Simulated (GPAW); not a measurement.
Write an ASE script for GPAW 26.7.0 that does the following.

- Task: dielectric tensor
- Functional: PBE
- Potentials or basis: GPAW PAW data sets (gpaw-data 1.2.1)
- Cutoff: 550 eV
- Basis: pw
- k mesh: 5 × 5 × 5
- Occupations: fermi-dirac, width 0.001 eV
- Spin: no spin polarisation
- Response ecut: 80 eV
- Maxiter: 150
- Response k mesh: 9 × 9 × 9
- Response bands: 76
- Kernels: ["RPA"]
- Coarser k mesh: 9 × 9 × 9

Cu2O (Cuprite):

```
Cu O
1.0
     4.20243    0.00000    0.00000
     0.00000    4.20243    0.00000
     0.00000    0.00000    4.20243
Cu O
4 2
Direct
  0.75000 0.25000 0.75000
  0.75000 0.75000 0.25000
  0.25000 0.75000 0.75000
  0.25000 0.25000 0.25000
  0.50000 0.50000 0.50000
  0.00000 0.00000 0.00000
```

One way to write it, as run:

run.py

```python
import numpy as np
from ase import Atoms
from ase.dft.bandgap import bandgap
from ase.io import write
from gpaw import GPAW, PW
from gpaw.response.df import DielectricFunction

atoms = Atoms(['Cu', 'Cu', 'Cu', 'Cu', 'O', 'O'],
              cell=[[4.2024253747, 0.0, 0.0],
                    [0.0, 4.2024253747, 0.0],
                    [0.0, 0.0, 4.2024253747]],
              scaled_positions=[[0.75, 0.25, 0.75],
                                [0.75, 0.75, 0.25],
                                [0.25, 0.75, 0.75],
                                [0.25, 0.25, 0.25],
                                [0.5, 0.5, 0.5],
                                [0.0, 0.0, 0.0]],
              pbc=True)

calc = GPAW(mode=PW(550),
            xc='PBE',
            kpts={'size': (5, 5, 5), 'gamma': True},
            occupations={'name': 'fermi-dirac', 'width': 0.001},
            nbands=51,
            convergence={'density': 1e-06},
            maxiter=150,
            txt='gpaw.txt')
atoms.calc = calc
energy = atoms.get_potential_energy()
calc.write('gs.gpw')
write('result.traj', atoms)
print(f'Energy: {energy:.6f} eV')
print('Fermi level:', round(calc.get_fermi_level(), 4), 'eV')
print(f'Gap: {bandgap(calc)[0]:.4f} eV, direct: {bandgap(calc, direct=True)[0]:.4f} eV')

for size in [(9, 9, 9)]:
    name = 'x'.join(str(n) for n in size)
    dense = calc.fixed_density(kpts={'size': size, 'gamma': True},
                               nbands=82, convergence={'bands': 76, 'eigenstates': 1e-7},
                               update_fermi_level=True, txt=f'dense-{name}.txt')
    dense.write(f'{name}.gpw', mode='all')
    df = DielectricFunction(f'{name}.gpw', frequencies=np.array([0.0]), hilbert=False, eta=0.001,
                            ecut=80, nbands=76, intraband=False, txt=f'df-{name}.txt')
    for xc in ['RPA']:
        for direction in ['x', 'y', 'z', [0, 1, 1], [1, 0, 1], [1, 1, 0]]:
            e0, e = df.get_macroscopic_dielectric_constant(xc=xc, direction=direction)
            print(f'{name} {xc} {direction}: {e0:.4f} without, {e:.4f} with local fields')
```

Potentials or basis: GPAW PAW data sets (gpaw-data 1.2.1), pw.

Launch:

```console
$ OMP_NUM_THREADS=1 python run.py
```

Results of the run:

```yaml
Band_gap_on_the_k_mesh: 0.63 eV, direct
Electronic_dielectric_tensor_diagonal: 9.47
```

Caveat: the gap is small at this level, which inflates the dielectric constant; the long-wavelength limit can be off by several per cent where d states take part; an odd mesh through Γ misses points on the zone boundary, where band edges often lie.

Wall time 4.5 min on 1 thread of Arm Neoverse V1 (shared host), peak memory 0.46 GiB.
